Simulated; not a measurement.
## Relaxing Al₁₆O₂₃F

Theory: DFT PBEsol, scalar-relativistic, plane waves, PAW. Settings: 420 eV cutoff, 2×2×2 k-mesh, shifted by half a step, Gaussian smearing of 0.01 eV, no spin polarisation.

What was changed: F on a O site (Wyckoff letter e), charge -1, atoms relaxed at the host's cell.

In a supercell of 40 atoms the defect feels its periodic images.

Spin polarisation was left out.

Command:

```bash
dft run input.yaml --threads 4 --pin off --max-ram 10240MiB --backend cpu --events-out ev --progress --plain --runs-dir out
```

Input:

```yaml
crystal:
  lattice:
    - [-4.7738611806, -2.7561900377, 4.338285143]
    - [4.7738611806, -2.7561900377, 4.338285143]
    - [0.0, 5.5123800754, 4.338285143]
  atoms:
    - { symbol: Al, position: [0.1442689663, 0.148269706, 0.1537866813] }
    - { symbol: Al, position: [0.6477159091, 0.647163119, 0.1463622038] }
    - { symbol: Al, position: [0.648261095, 0.1477715809, 0.6466562309] }
    - { symbol: Al, position: [0.1350603283, 0.6498514964, 0.6427644103] }
    - { symbol: Al, position: [0.352836881, 0.3522840909, 0.3536377962] }
    - { symbol: Al, position: [0.851730294, 0.8557310337, 0.3462133187] }
    - { symbol: Al, position: [0.8522284191, 0.351738905, 0.8533437691] }
    - { symbol: Al, position: [0.3501485036, 0.8649396717, 0.8572355897] }
    - { symbol: Al, position: [0.6636899073, 0.6526520243, 0.6419283026] }
    - { symbol: Al, position: [0.1443821832, 0.1469145693, 0.6437082855] }
    - { symbol: Al, position: [0.1482438868, 0.6465007275, 0.1468933027] }
    - { symbol: Al, position: [0.6462636604, 0.14933792, 0.1487717855] }
    - { symbol: Al, position: [0.8530854307, 0.8556178168, 0.8562917145] }
    - { symbol: Al, position: [0.3473479757, 0.3363100927, 0.8580716974] }
    - { symbol: Al, position: [0.3534992725, 0.8517561132, 0.3531066973] }
    - { symbol: Al, position: [0.85066208, 0.3537363396, 0.3512282145] }
    - { symbol: F, position: [0.4180875642, 0.5819124358, 0.75] }
    - { symbol: O, position: [0.9020270226, 0.0979729774, 0.75] }
    - { symbol: O, position: [0.9027635972, 0.5982588986, 0.249091559] }
    - { symbol: O, position: [0.4017411014, 0.0972364028, 0.250908441] }
    - { symbol: O, position: [0.4013631213, 0.2475463449, 0.5994694221] }
    - { symbol: O, position: [0.9011771269, 0.7570126228, 0.5934204882] }
    - { symbol: O, position: [0.9014604873, 0.2505998547, 0.0979036316] }
    - { symbol: O, position: [0.4028922499, 0.7490595035, 0.0950536753] }
    - { symbol: O, position: [0.5980647844, 0.7500983153, 0.40184455] }
    - { symbol: O, position: [0.0957675491, 0.2508042571, 0.4023736593] }
    - { symbol: O, position: [0.1017986873, 0.7480292853, 0.8995135085] }
    - { symbol: O, position: [0.595955417, 0.2484839188, 0.9030083632] }
    - { symbol: O, position: [0.7515160812, 0.404044583, 0.5969916368] }
    - { symbol: O, position: [0.2519707147, 0.8982013127, 0.6004864915] }
    - { symbol: O, position: [0.2499016847, 0.4019352156, 0.09815545] }
    - { symbol: O, position: [0.7491957429, 0.9042324509, 0.0976263407] }
    - { symbol: O, position: [0.2509404965, 0.5971077501, 0.4049463247] }
    - { symbol: O, position: [0.7494001453, 0.0985395127, 0.4020963684] }
    - { symbol: O, position: [0.7524536551, 0.5986368787, 0.9005305779] }
    - { symbol: O, position: [0.2429873772, 0.0988228731, 0.9065795118] }
    - { symbol: O, position: [0.5965814189, 0.4034185811, 0.25] }
    - { symbol: O, position: [0.097896235, 0.902103765, 0.25] }
    - { symbol: O, position: [0.0988023538, 0.4041694073, 0.7496147966] }
    - { symbol: O, position: [0.5958305927, 0.9011976462, 0.7503852034] }
  host:
    lattice:
      - [2.3869305903, 1.3780950188, 4.338285143]
      - [-2.3869305903, 1.3780950188, 4.338285143]
      - [0.0, -2.7561900377, 4.338285143]
    atoms:
      - { symbol: Al, position: [0.1479209718, 0.1479209718, 0.1479209718] }
      - { symbol: Al, position: [0.3520790282, 0.3520790282, 0.3520790282] }
      - { symbol: Al, position: [0.6479209718, 0.6479209718, 0.6479209718] }
      - { symbol: Al, position: [0.8520790282, 0.8520790282, 0.8520790282] }
      - { symbol: O, position: [0.9441401457, 0.5558598543, 0.25] }
      - { symbol: O, position: [0.4441401457, 0.75, 0.0558598543] }
      - { symbol: O, position: [0.5558598543, 0.25, 0.9441401457] }
      - { symbol: O, position: [0.25, 0.9441401457, 0.5558598543] }
      - { symbol: O, position: [0.75, 0.0558598543, 0.4441401457] }
      - { symbol: O, position: [0.0558598543, 0.4441401457, 0.75] }
total_charge: -1
basis:
  ecutwfc: 420
  xc_grid: 2
kpoints:
  mp_grid: { grid: [2, 2, 2], shift: [0.5, 0.5, 0.5] }
hamiltonian:
  xc: pbesol
scf:
  occupations: { method: gaussian, width: 0.01 }
output:
  forces: true
  stress: false
  eigenvalues: true
  charged_corrections:
    defect_position: [0.40292993, 0.59707007, 0.75]
    epsilon: [[9.717, 0.0, 0.0], [0.0, 9.717, 0.0], [0.0, 0.0, 11.8055]]
  write_density: true
  write_potential: true
  elf: true
  volumetric_format: npy
relax:
  adjacent_minimum: "off"
  f_tol: 0.025
  max_steps: 45
```

F is the free energy.

Steps:

```csv
step,F − F(1) (eV),largest force component (eV/Å)
1,0.0000,0.241
2,-0.0174,0.182
3,-0.0500,0.327
4,-0.0962,0.550
5,-0.2177,1.236
6,-0.5530,1.478
7,-0.8869,0.396
8,-0.9097,0.515
9,-0.9635,0.404
10,-0.9583,0.665
11,-0.9824,0.062
12,-0.9845,0.026
13,-0.9848,0.010
```

Relaxed structure:

```
CELL_PARAMETERS angstrom
-4.77386 -2.75619 4.33829
4.77386 -2.75619 4.33829
0.00000 5.51238 4.33829
ATOMIC_POSITIONS crystal
Al 0.14642 0.14710 0.14978
Al 0.64463 0.65067 0.14743
Al 0.64809 0.15035 0.64660
Al 0.15063 0.65805 0.65802
Al 0.34933 0.35537 0.35257
Al 0.85290 0.85358 0.35022
Al 0.84965 0.35191 0.85340
Al 0.34195 0.84937 0.84198
Al 0.66346 0.65389 0.64326
Al 0.13971 0.15701 0.64261
Al 0.14692 0.65172 0.14473
Al 0.64466 0.14730 0.15150
Al 0.84299 0.86029 0.85739
Al 0.34611 0.33654 0.85674
Al 0.34828 0.85308 0.35527
Al 0.85270 0.35534 0.34850
F 0.48798 0.51202 0.75000
O 0.89981 0.10019 0.75000
O 0.90087 0.59960 0.25099
O 0.40040 0.09913 0.24901
O 0.40161 0.24449 0.59347
O 0.90402 0.75356 0.59626
O 0.90162 0.25060 0.09788
O 0.40041 0.75229 0.09858
O 0.59663 0.75087 0.40407
O 0.09542 0.25823 0.39745
O 0.07263 0.76828 0.92029
O 0.59840 0.23433 0.90776
O 0.76567 0.40160 0.59224
O 0.23172 0.92737 0.57971
O 0.24913 0.40337 0.09593
O 0.74177 0.90458 0.10255
O 0.24771 0.59959 0.40142
O 0.74940 0.09838 0.40212
O 0.75551 0.59839 0.90653
O 0.24644 0.09598 0.90374
O 0.59555 0.40445 0.25000
O 0.09364 0.90636 0.25000
O 0.09611 0.40088 0.75229
O 0.59912 0.90389 0.74771
```

The run converged. It took 2.6 min on 4 threads of Arm Neoverse N1 (shared host), peak memory 0.93 GiB.